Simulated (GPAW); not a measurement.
The system is TaSeS.

```
Ta Se S
1.0
     3.43333    0.00000    0.00000
    -1.71666    2.97335    0.00000
     0.00000    0.00000    6.39995
Ta Se S
1 1 1
Direct
  0.00000 0.00000 0.01060
  0.66667 0.33333 0.74391
  0.33333 0.66667 0.24549
```

The cell comes from a database or a generator and needn't be the stable form of this composition.

```yaml
Program: GPAW 26.7.0
Task: relaxation of cell and atoms
Functional: PBEsol
Dispersion: D3
Potentials_or_basis: PAW data sets generated in the run's folder for this functional
Cutoff: 600 eV
Basis: pw
k_mesh: 8 × 8 × 4
Occupations: fermi-dirac, width 0.05 eV
Spin: no spin polarisation
```

At the start: pressure -5.6 GPa; volume 21.78 Å³/atom.

Question: Where does the relaxation end?

Answer: Over 12 steps the energy falls by 41.9 meV/atom and the volume is 18.97 Å³/atom (-12.9 %); space group P3m1 (No. 156, to 0.05 Å).

Step by step:
```
step  energy change (eV)  largest force (eV/Å)  pressure (GPa)  volume (Å³)
   1              0.0000                0.3502           -5.57        65.33
   2             -0.0234                0.1251           -4.09        64.63
   3             -0.0470                0.3690           -0.64        62.96
   4             -0.0512                0.3738           -0.43        62.68
   5             -0.0831                0.1526            0.52        59.56
   6             -0.0857                0.0641            0.15        59.35
   7             -0.0913                0.0927           -0.59        58.99
   8             -0.1004                0.2533           -1.29        58.34
   9             -0.1137                0.3816           -1.67        57.23
  10             -0.1214                0.2780           -1.29        56.98
  11             -0.1256                0.0375           -0.29        57.01
  12             -0.1258                0.0045            0.02        56.92
```

Final structure:
```cif
data_structure
_symmetry_space_group_name_H-M 'P 1'
_symmetry_Int_Tables_number 1
_cell_length_a 3.3532
_cell_length_b 3.3532
_cell_length_c 5.8449
_cell_angle_alpha 90.000
_cell_angle_beta 90.000
_cell_angle_gamma 120.000
_cell_volume 56.92
loop_
_atom_site_label
_atom_site_type_symbol
_atom_site_fract_x
_atom_site_fract_y
_atom_site_fract_z
_atom_site_occupancy
Ta1 Ta 0.00000 0.00000 0.01082 1
Se1 Se 0.66667 0.33333 0.71983 1
S1 S 0.33333 0.66667 0.26935 1
```

Caveat: the real-space grid changes only in steps as the cell moves.

Cost: the PBEsol+D3 cell relaxation behind this (3 atoms in its input) needed 5.3 min on one thread of Arm Neoverse V2. The host was shared with other jobs, which can slow a run.
